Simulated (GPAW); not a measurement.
Sb:

```
Sb
1.0
     0.00000    2.37124    2.37124
     2.37124    0.00000    2.37124
     2.37124    2.37124    0.00000
Sb
1
Direct
  0.00000 0.00000 0.00000
```

This isn't the form of Sb at room conditions, which is rhombohedral.

```yaml
Program: GPAW 26.7.0
Task: relaxation of cell and atoms
Functional: PBEsol
Dispersion: D3(BJ)
Potentials_or_basis: PAW data sets generated in the run's folder for this functional
Cutoff: 600 eV
Basis: pw
k_mesh: 10 × 10 × 10
Occupations: fermi-dirac, width 0.05 eV
Spin: no spin polarisation
```

At the start: pressure -4.8 GPa; volume 26.67 Å³/atom.

**Question.** Where does the relaxation end?

**Answer.** Over 4 steps the energy falls by 32.0 meV/atom and the volume is 24.69 Å³/atom (-7.4 %); space group Fm-3m (No. 225, to 0.05 Å).

Step by step:
```tsv
step	energy change (eV)	largest force (eV/Å)	pressure (GPa)	volume (Å³)
1	0.0000	0.0000	-4.76	26.67
2	-0.0212	0.0000	-2.91	25.78
3	-0.0318	0.0000	0.43	24.54
4	-0.0320	0.0000	-0.04	24.69
```

Final structure:
```xyz
1
Lattice="0.0000 2.3111 2.3111 2.3111 0.0000 2.3111 2.3111 2.3111 0.0000" Properties=species:S:1:pos:R:3 pbc="T T T"
Sb    0.0000    0.0000    0.0000
```

Caveat: the real-space grid changes only in steps as the cell moves; pairwise dispersion overbinds metals, which lowers pressure and volume.

Timing: the PBEsol+D3(BJ) cell relaxation behind this needed 61 s of wall time on one thread of Arm Neoverse N1. The host was shared, so the time is rough.
